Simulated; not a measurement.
Space group Pm-3m (No. 221). a = 3.852 Å, b = 3.852 Å, c = 3.852 Å, α = 90.00°, β = 90.00°, γ = 90.00°
```csv
atom,site,symmetry,x,y,z
Ni,1a,m-3m,0.0000,0.0000,0.0000
Pt,3c,4/mm.m,0.0000,0.5000,0.5000
```

Equation of state of this NiPt3 structure (not necessarily the ground state), with shape and atoms relaxed at each volume where symmetry leaves them free. It has no gap at any of these volumes. Level of theory: DFT r2SCAN, scalar-relativistic, plane waves, PAW.

Cutoff 500 eV; k points 12×12×12 on the computed 4-atom cell (Γ-centred); Gaussian smearing, width 0.10 eV; collinear spin.

| V (Å³/atom) | E − E(largest V) (meV/atom) | P (GPa) |
| --- | --- | --- |
| 12.571 | 115.30 | 44.21 |
| 13.000 | 17.15 | 29.80 |
| 13.428 | -45.86 | 17.86 |
| 13.857 | -79.68 | 8.03 |
| 14.286 | -89.90 | 0.00 |
| 14.714 | -80.64 | -6.73 |
| 15.143 | -54.96 | -12.32 |
| 15.714 | 0.00 | -18.28 |

Task: Fit a third-order Birch–Murnaghan equation to E(V).

Result: V0 = 14.28 Å³/atom, B0 = 245 GPa, B0' = 5.4.

The state reached may not be the lowest one. Spin-orbit coupling is left out, which matters for the bands of heavy elements.

Wall times with 4 atoms in the input, where recorded: r2SCAN single point (6 runs), 2.4 to 3.2 min each; r2SCAN cell relaxation, 6.5 min. They ran on one thread of Arm Neoverse V2 or Intel Xeon Platinum 8375C (Ice Lake). The times give a sense of scale, and aren't a controlled comparison. The hosts were shared, so the times are rough. The program was a development build.
